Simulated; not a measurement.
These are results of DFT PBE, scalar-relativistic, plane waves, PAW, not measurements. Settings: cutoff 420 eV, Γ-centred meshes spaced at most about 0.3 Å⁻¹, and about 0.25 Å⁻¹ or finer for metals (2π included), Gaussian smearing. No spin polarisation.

Each guess is relaxed in cell and atoms at zero pressure, on a coarse mesh first where it starts far from rest and then on a converged one. The steps can't lower the symmetry of the start, but it can rise. Energies are static (0 K, no zero-point motion).

This guess for Ga₃Pt₂ isn't its lowest structure:

```
CELL_PARAMETERS angstrom
4.13779 0.00000 0.00000
0.00000 4.13779 0.00000
0.00000 0.00000 5.37305
ATOMIC_POSITIONS crystal
Ga 0.00000 0.50000 0.95698
Ga 0.50000 0.00000 0.95698
Ga 0.50000 0.50000 0.57904
Pt 0.00000 0.00000 0.82839
Pt 0.50000 0.50000 0.98720
```

Question: Where does the relaxation end?

Answer: P4mm at 18.4 Å³/atom → P4mm at 20.0 Å³/atom. Conventional cell: a = 3.933 Å, c = 6.471 Å. Ga on a site of symmetry 2mm is surrounded by 4 Pt at 2.49–2.57 Å, 4 Ga at 2.78 Å and 2 Ga at 3.16 Å; Ga on a site of symmetry 4mm is surrounded by 1 Pt at 2.47 Å, 4 Pt at 2.90 Å and 4 Ga at 3.16 Å; around Pt on its first site lie 4 Ga at 2.57 Å and 4 Ga at 2.90 Å; around Pt on its second site lie 5 Ga at 2.47–2.49 Å.

```
Ga Pt
1.0
     3.93347    0.00000    0.00000
     0.00000    3.93347    0.00000
     0.00000    0.00000    6.47104
Ga Pt
3 2
Direct
  0.00000 0.50000 0.94227
  0.50000 0.00000 0.94227
  0.50000 0.50000 0.56025
  0.00000 0.00000 0.68588
  0.50000 0.50000 0.17790
```

Question: Compare it with the lowest Ga₃Pt₂ structure at this level.

Answer: It lies 0.34 eV/atom above the lowest of the 4 forms computed, a structure that the Crystallography Open Database (COD) lists. Space group P-3m1 (No. 164), trigonal, a = 4.300 Å, c = 5.309 Å. Ga on a site of symmetry -3m has 6 Pt at 2.63 Å and 6 Ga at 3.12 Å; around Ga on a site of symmetry 3m lie 5 Pt at 2.54–2.77 Å, 3 Ga at 2.91 Å and 3 Ga at 3.12 Å; around Pt lie 8 Ga at 2.54–2.77 Å and 3 Pt at 3.04 Å. That form has 17.0 Å³/atom and no gap on its mesh, nor has the guess's end. Counting all near atoms (those within 1.25 times the shortest distance at each site; a plus sign parts nearer from farther groups; a slash parts the counts of unlike sites), the guess's end has Ga 1+4/8, Pt 5/4+4 and the lowest form has Ga 11/6+6, Pt 11.

These runs have no spin–orbit coupling, which can matter for Pt. Some types were kept out of the candidates beforehand, so the set may lack a known form.
